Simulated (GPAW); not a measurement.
Set up this calculation in GPAW 26.7.0, as an ASE script.

```yaml
Task: relaxation of cell and atoms
Functional: PBEsol
Dispersion: D3(BJ)+ATM
Potentials_or_basis: PAW data sets generated in the run's folder for this functional
Cutoff: 600 eV
Basis: pw
k_mesh: 10 × 10 × 10
Occupations: fermi-dirac, width 0.05 eV
Spin: no spin polarisation
Maxiter: 150
Optimizer: BFGS
Fmax: 0.02 eV/Å
Max_steps: 60
Convergence: density=1e-05 forces=0.0001
```

Sb:

```xyz
1
Lattice="-1.8713 1.8713 1.8713 1.8713 -1.8713 1.8713 1.8713 1.8713 -1.8713" Properties=species:S:1:pos:R:3 pbc="T T T"
Sb    0.0000    0.0000    0.0000
```

This isn't the form of Sb at room conditions, which is rhombohedral.

These files were run (other wordings do the same):

run.py

```python
from ase import Atoms
from ase.calculators.mixing import SumCalculator
from ase.filters import FrechetCellFilter
from ase.io import write
from ase.optimize import BFGS
from dftd3.ase import DFTD3
from gpaw import GPAW, PW, setup_paths

setup_paths.insert(0, '.')

atoms = Atoms(['Sb'],
              cell=[[-1.8713408863, 1.8713408863, 1.8713408863],
                    [1.8713408863, -1.8713408863, 1.8713408863],
                    [1.8713408863, 1.8713408863, -1.8713408863]],
              scaled_positions=[[0.0, 0.0, 0.0]],
              pbc=True)

calc = GPAW(mode=PW(600),
            xc='PBEsol',
            kpts={'size': (10, 10, 10), 'gamma': True},
            occupations={'name': 'fermi-dirac', 'width': 0.05},
            nbands=15,
            convergence={'density': 1e-05, 'forces': 0.0001},
            maxiter=150,
            txt='gpaw.txt')
atoms.calc = SumCalculator([calc, DFTD3(damping='d3bj', params_tweaks=dict(method='pbesol', atm=True))])
opt = BFGS(FrechetCellFilter(atoms), trajectory='relax.traj', logfile='-')
done = opt.run(fmax=0.02, steps=60)
calc.write('gs.gpw')
write('result.traj', atoms)
print('Converged:', done)
print('Cell:', atoms.cell.cellpar().round(4))
print('Volume:', round(atoms.get_volume(), 4))
print(atoms.get_scaled_positions().round(5))
```

Potentials or basis: PAW data sets generated in the run's folder for this functional, pw.

Launch:

```console
$ gpaw-setup -f PBEsol Sb
$ OMP_NUM_THREADS=1 python run.py
```

It gave:

```yaml
Relaxed_volume: 24.90 Å³/atom
Relaxed_cell: a = 3.186 Å, b = 3.186 Å, c = 3.186 Å, α = 109.47°, β = 109.47°, γ = 109.47°
Space_group_after_relaxing_to_0.05_Å: Im-3m (No. 229)
Energy_gained_by_relaxing: 13.6 meV/atom
Ionic_steps: 3
Pressure_after_relaxing: 0.1 GPa
Band_gap_on_the_k_mesh: none (metal or under the smearing width)
Dispersion_energy_per_atom: -0.517 eV
```

Caveat: the real-space grid changes only in steps as the cell moves; pairwise dispersion overbinds metals, which lowers pressure and volume.

Wall time 36 s on 1 thread of Arm Neoverse V1 (shared host), peak memory 0.16 GiB.
